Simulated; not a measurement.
Geometry optimisation: input, command and trajectory.

```yaml
crystal:
  lattice:
    - [5.654, 0.252451, 0.061316]
    - [0.252451, 5.613531, 0.265095]
    - [0.061316, 0.265095, 5.076725]
  atoms:
    - { symbol: Al, position: [0.5375325116, 0.4383033799, 0.9994893528] }
    - { symbol: Al, position: [0.735592222, 0.7693921689, 0.6093454536] }
    - { symbol: Al, position: [0.4231501128, 0.8634726367, 0.1409583278] }
    - { symbol: Al, position: [0.9162404905, 0.2527006855, 0.2822543587] }
    - { symbol: Al, position: [0.8481324409, 0.0798046287, 0.8662005589] }
    - { symbol: Al, position: [0.1117395416, 0.7080967258, 0.8840323011] }
    - { symbol: Al, position: [0.4687090257, 0.4887543591, 0.4694383262] }
    - { symbol: Al, position: [0.4176980165, 0.0809413102, 0.6695799371] }
    - { symbol: C, position: [0.828342081, 0.6524429999, 0.1586237605] }
    - { symbol: C, position: [0.2040302753, 0.215575289, 0.9907898702] }
    - { symbol: C, position: [0.0725801004, 0.3896132781, 0.5830637494] }
    - { symbol: C, position: [0.7571412607, 0.4124753792, 0.6813808729] }
    - { symbol: C, position: [0.0173748779, 0.8599079853, 0.3725949087] }
    - { symbol: C, position: [0.1814539566, 0.4736732673, 0.260201776] }
  symmetry: { detect: false }
basis:
  ecutwfc: 500
kpoints:
  mp_grid: { grid: [2, 3, 3], shift: [0.5, 0.0, 0.0] }
hamiltonian:
  xc: r2scan
scf:
  occupations: { method: gaussian, width: 0.1 }
  lower_state_search: "off"
output:
  forces: true
  stress: true
  eigenvalues: true
relax:
  adjacent_minimum: "off"
  f_tol: 0.04
  max_steps: 70
  cell: { stress_tol: 0.3 }
```

```bash
dft run input.yaml --threads 2 --pin off --max-ram 4096MiB --backend cpu --events-out ev --progress --plain --runs-dir out
```

These are results of DFT r2SCAN, scalar-relativistic, plane waves, PAW, not measurements.

Of 33 frames 10 are shown, positions in Å and forces in eV/Å; the SCF threshold varies from step to step. Steps run on the plane waves of an earlier cell, with a Pulay correction in the pressure. The basis is chosen afresh for the last frame, the zero of the energies, and can be on the way; energy and pressure step there, also at an unchanged geometry.

```xyz
14
Lattice="5.6540 0.2525 0.0613 0.2525 5.6135 0.2651 0.0613 0.2651 5.0767" Properties=species:S:1:pos:R:3:forces:R:3 pbc="T T T" step=1 free_energy_over_end_meV_per_atom=983.98 pressure_GPa=5.72
Al    3.2111    2.8611    5.2233    0.0590   -0.8500   -0.3280
Al    4.3906    4.6662    3.3425    0.8520   -0.5400   -1.5190
Al    2.6191    4.9913    0.9705    0.2540    2.0390    1.5060
Al    5.2615    1.7247    1.5561    0.0880   -0.7300    0.7770
Al    4.8686    0.8917    4.4706    0.8480    1.2640    0.5130
Al    0.8647    4.2375    4.6826    0.2770   -2.5290   -0.5690
Al    2.8023    2.9864    2.5415   -0.5580    0.4680    0.6200
Al    2.4232    0.7373    3.4463   -2.5640   -0.2160    0.1060
C     4.8579    3.9137    1.0290   -0.3090    1.2230   -0.0970
C     1.2688    1.5243    5.0996    0.5800   -0.4460    0.8460
C     0.5445    2.3600    3.0678    0.6520    0.3080    0.0140
C     4.4268    2.6872    3.6150    1.1520   -0.1880   -1.5310
C     0.3382    4.9303    2.1206   -1.1300    0.7330   -0.4580
C     1.1615    2.7738    1.4577   -0.2000   -0.5370    0.1200
14
Lattice="5.2735 0.2235 0.4795 0.2255 5.7068 -0.0429 0.4415 -0.0415 5.3952" Properties=species:S:1:pos:R:3:forces:R:3 pbc="T T T" step=5 free_energy_over_end_meV_per_atom=406.19 pressure_GPa=3.13
Al    3.5155    2.6041    5.6608    0.8400    0.7540    0.1150
Al    4.4349    4.5911    3.4710    0.2720    0.1960    0.3930
Al    2.3178    5.2535    1.2041   -0.2190   -0.4290    0.0530
Al    4.8735    1.5079    2.0289   -0.4750   -0.2780    0.4280
Al    5.0847    0.6805    5.1022   -0.9220   -0.3620    0.0130
Al    1.1751    3.5492    4.9547    0.0880    0.1200    0.4850
Al    2.7543    2.8557    2.8595   -0.1640    0.1680    0.4090
Al    2.1346    0.3718    3.9755    0.6530   -0.2470   -0.0270
C     4.4080    4.3854    1.1955   -1.3630   -0.7630   -1.1350
C     1.8744    1.2956    5.8043    0.4350   -0.4440   -0.0540
C     0.8393    2.2389    2.9676   -0.1180   -0.3580   -0.5140
C     4.5824    2.5139    3.8027    0.5790    0.6360    0.0760
C     0.0497    4.9999    1.3611    0.5640    0.9870   -0.1500
C     1.3637    2.4302    1.4399   -0.1700    0.0200   -0.0910
14
Lattice="5.0032 0.3047 0.5731 0.2781 6.1428 0.0382 0.5218 0.0463 5.4621" Properties=species:S:1:pos:R:3:forces:R:3 pbc="T T T" step=8 free_energy_over_end_meV_per_atom=247.84 pressure_GPa=0.90
Al    3.7640    3.1790    5.8826   -0.0650   -0.8140   -0.4770
Al    4.5115    5.1286    3.5941    0.2420   -0.0880    0.1880
Al    2.0638    5.6389    1.4614    0.0700    0.2700    0.1610
Al    4.6033    1.5594    2.2194    0.2010    0.5200    0.2800
Al    4.6024    0.7400    5.3766   -0.8880    0.0580    0.3800
Al    1.2540    3.9117    5.4248    0.0690   -0.1300   -0.3340
Al    2.6754    3.2700    3.1227   -0.3800    0.0170    0.2830
Al    2.1063    0.4619    4.1357   -0.6750    0.8240   -0.5970
C     3.9172    4.8567    1.1669   -0.1510    0.3860   -0.0010
C     2.3257    1.3442    5.9602    0.6100   -0.5090    0.1580
C     0.9165    2.3476    2.7997    0.4840   -1.0800   -0.0950
C     4.5569    3.0626    3.9023    0.0140    0.7670    0.2700
C    -0.0430    5.4141    1.1505    0.7640   -0.2230    0.6590
C     1.3824    2.5064    1.3162   -0.2950    0.0000   -0.8740
14
Lattice="4.8246 0.4012 0.5436 0.3392 6.7018 0.0765 0.4969 0.1186 5.2603" Properties=species:S:1:pos:R:3:forces:R:3 pbc="T T T" step=12 free_energy_over_end_meV_per_atom=121.41 pressure_GPa=0.02
Al    3.7140    3.3302    5.6687   -0.1380    0.2310   -0.2780
Al    4.5740    5.7960    3.5479   -0.2480   -0.0360   -0.1260
Al    1.9562    6.2241    1.4903   -0.1470    0.1660    0.0390
Al    4.4552    1.7579    2.2877    0.3830   -0.0710   -0.0140
Al    4.1358    0.6673    5.4165    0.0760    0.1040   -0.2710
Al    1.1311    4.2239    5.1081   -0.0200    0.1640   -0.2210
Al    2.8085    3.7628    3.0303    0.1700    0.1180   -0.0330
Al    1.8060    1.0971    3.7343    0.2810   -0.3010   -0.0050
C     3.6761    5.2557    1.2592   -0.5000   -0.3780    0.2460
C     2.2563    1.4784    5.6891   -0.3370   -0.3230    0.3300
C     1.0397    2.5812    2.6508   -0.6900    0.6700   -0.2780
C     4.7685    3.8180    3.9033    0.6390   -0.1690    0.2770
C     0.0880    5.7059    1.0898    0.2100    0.0170   -0.0050
C     1.2721    2.6653    1.0930    0.3200   -0.1910    0.3410
14
Lattice="4.8416 0.5261 0.5698 0.4606 6.8177 0.0209 0.5287 0.0749 5.2359" Properties=species:S:1:pos:R:3:forces:R:3 pbc="T T T" step=15 free_energy_over_end_meV_per_atom=68.14 pressure_GPa=1.52
Al    3.8358    3.5686    5.5088   -0.2130   -0.3460   -0.0640
Al    4.4500    6.0716    3.3889   -0.1580   -0.2680   -0.1450
Al    1.9015    6.2322    1.4455    0.3610   -0.3410    0.2720
Al    4.7755    1.9936    2.0828   -1.1730    0.2900    0.6780
Al    4.1017    0.8414    5.3866   -0.0780    0.0860    0.1220
Al    1.2793    4.2481    5.0787    0.6720   -0.5440   -0.2020
Al    3.1355    3.7965    3.0306   -0.2750   -0.5230    0.7850
Al    1.8869    1.1277    3.7109   -0.1930    0.1070   -0.0240
C     3.5474    5.0473    1.5869    0.4490    1.4700   -0.6560
C     2.1169    1.3151    5.7879    1.2470    0.0450   -0.8940
C     1.2100    2.7906    2.6111   -0.0620   -0.4440    0.2700
C     5.1774    4.2168    3.9963    0.0870    0.3760   -0.4120
C    -0.0384    5.6160    0.8605   -0.4130    0.3180    0.1820
C     1.4779    2.7386    1.0988   -0.2500   -0.2260    0.0860
14
Lattice="4.8852 0.4689 0.6727 0.4132 6.7445 0.0783 0.6169 0.1193 5.2263" Properties=species:S:1:pos:R:3:forces:R:3 pbc="T T T" step=19 free_energy_over_end_meV_per_atom=40.48 pressure_GPa=-0.11
Al    4.0207    3.5688    5.5531    0.0740    0.0820    0.0000
Al    4.3908    5.8829    3.4900    0.0260   -0.0460    0.0970
Al    1.9216    6.1605    1.6440    0.0700    0.0680    0.0540
Al    4.6623    1.7730    2.2364    0.0740   -0.1130   -0.0720
Al    4.1621    0.8618    5.3288   -0.0330    0.0140    0.0580
Al    1.4852    4.2759    5.1578   -0.0650    0.0340   -0.0330
Al    3.1127    3.6432    3.0897   -0.1900    0.0250   -0.0130
Al    1.8404    1.1242    3.7832   -0.0390   -0.0080    0.0160
C     3.6275    5.0714    1.6914    0.0070   -0.0570   -0.0320
C     2.2145    1.3508    5.8155   -0.0010   -0.0040   -0.1000
C     1.1972    2.7298    2.6337   -0.0460   -0.0350   -0.1070
C     5.5111    4.2997    4.0982    0.1390   -0.0550   -0.0170
C    -0.0592    5.6865    0.8619    0.0320    0.0290   -0.1060
C     1.4413    2.6668    1.1680   -0.0450    0.0670    0.2540
14
Lattice="5.0309 0.5499 0.8551 0.5129 6.6116 0.2371 0.7805 0.2515 5.2018" Properties=species:S:1:pos:R:3:forces:R:3 pbc="T T T" step=22 free_energy_over_end_meV_per_atom=24.57 pressure_GPa=0.59
Al    4.5810    3.8342    5.5991   -0.1770   -0.1110    0.0090
Al    4.6321    5.8136    3.7243   -0.1200    0.0330   -0.0190
Al    2.1124    6.0398    2.1661   -0.0280   -0.0650    0.0860
Al    4.6971    1.5880    2.2822   -0.3800    0.0460   -0.1230
Al    4.2193    1.0893    5.3211    0.2020    0.0850   -0.2100
Al    1.9131    4.4658    5.2605    0.1200    0.0650    0.2180
Al    3.3386    3.6332    3.2002   -0.0980   -0.7190   -0.1290
Al    1.8161    1.1868    3.9597    0.0340   -0.1440    0.0430
C     3.8474    5.0602    1.8883   -0.0030    0.1540    0.1050
C     2.3331    1.4844    5.9297    0.2270   -0.1190   -0.0600
C     1.4252    2.7638    2.7567    0.3280   -0.2640   -1.0080
C     6.1567    4.5685    4.3209    0.0790    0.6790    0.6110
C    -0.0554    5.6201    0.8654   -0.0280    0.4390    0.2070
C     1.4308    2.6410    1.3335   -0.1560   -0.0790    0.2700
14
Lattice="5.1355 0.5712 1.0263 0.5489 6.5265 0.3849 0.9309 0.3752 5.1934" Properties=species:S:1:pos:R:3:forces:R:3 pbc="T T T" step=26 free_energy_over_end_meV_per_atom=3.42 pressure_GPa=-0.03
Al    4.8164    3.9646    5.8070    0.0530   -0.0180   -0.0670
Al    4.6864    5.7880    3.9336   -0.0480    0.0080    0.0340
Al    2.1835    5.9363    2.5510   -0.0480    0.0470    0.1330
Al    4.8034    1.5165    2.3219   -0.1120   -0.0090   -0.0510
Al    4.4534    1.2578    5.3068   -0.0940    0.0320    0.0560
Al    2.1267    4.6078    5.3758   -0.0720    0.1250   -0.1600
Al    3.5782    3.5071    3.3540   -0.0320   -0.1070   -0.0520
Al    2.0075    1.2709    4.0605    0.1010   -0.1060    0.0610
C     3.9272    5.0675    2.0987   -0.0570   -0.0230    0.1850
C     2.5396    1.6220    6.0396    0.2650   -0.0420   -0.0750
C     1.6287    2.8529    2.8408    0.0470    0.0830   -0.2070
C     6.4244    4.7112    4.5976    0.0900    0.1230   -0.0270
C    -0.0922    5.5813    0.9137   -0.0590    0.1120    0.0240
C     1.4861    2.6599    1.4440   -0.0350   -0.2250    0.1460
14
Lattice="5.1393 0.5451 1.0274 0.5235 6.5195 0.3912 0.9305 0.3806 5.1856" Properties=species:S:1:pos:R:3:forces:R:3 pbc="T T T" step=29 free_energy_over_end_meV_per_atom=1.85 pressure_GPa=0.00
Al    4.8080    3.9515    5.8027   -0.0080   -0.0130   -0.0140
Al    4.6408    5.7663    3.9426   -0.0050    0.0000    0.0040
Al    2.1448    5.9167    2.5890    0.0050   -0.0150    0.0060
Al    4.8166    1.4842    2.2985   -0.0100    0.0030   -0.0100
Al    4.4595    1.2529    5.2955   -0.0110    0.0030    0.0080
Al    2.1116    4.6264    5.3564    0.0070   -0.0090   -0.0150
Al    3.5918    3.4555    3.3411   -0.0010    0.0000    0.0200
Al    2.0338    1.2677    4.0565    0.0120    0.0140    0.0260
C     3.8890    5.0501    2.1257   -0.0050    0.0160   -0.0050
C     2.5636    1.6166    6.0390    0.0020   -0.0110   -0.0030
C     1.6340    2.8683    2.8337    0.0010    0.0140   -0.0200
C     6.3953    4.6966    4.5903   -0.0060   -0.0130    0.0180
C    -0.1331    5.5751    0.9164    0.0140    0.0100   -0.0200
C     1.4648    2.6424    1.4443    0.0040   -0.0010    0.0050
14
Lattice="5.1400 0.5523 1.0354 0.5305 6.5294 0.3969 0.9378 0.3858 5.1904" Properties=species:S:1:pos:R:3:forces:R:3 pbc="T T T" step=33 free_energy_over_end_meV_per_atom=0.00 pressure_GPa=-0.03
Al    4.8115    3.9670    5.8164   -0.0040   -0.0030   -0.0060
Al    4.6485    5.7834    3.9535    0.0010   -0.0030    0.0060
Al    2.1531    5.9314    2.6030    0.0000   -0.0130   -0.0010
Al    4.8197    1.4932    2.3019   -0.0160   -0.0100   -0.0020
Al    4.4719    1.2623    5.3041   -0.0040   -0.0010   -0.0010
Al    2.1157    4.6325    5.3656    0.0110   -0.0020    0.0050
Al    3.6018    3.4681    3.3514    0.0030    0.0070    0.0090
Al    2.0494    1.2780    4.0645    0.0060    0.0140    0.0000
C     3.8961    5.0653    2.1368   -0.0070    0.0110    0.0000
C     2.5755    1.6242    6.0489   -0.0030    0.0230    0.0190
C     1.6414    2.8775    2.8394    0.0200   -0.0120   -0.0270
C     6.4015    4.7109    4.6068    0.0010   -0.0170   -0.0210
C    -0.1252    5.5843    0.9188   -0.0010   -0.0090   -0.0130
C     1.4700    2.6465    1.4498   -0.0090    0.0160    0.0320
```

The run took 6.1 min on 2 threads of Arm Neoverse V2, on a shared host, peak memory 0.69 GiB.

The k mesh is coarse.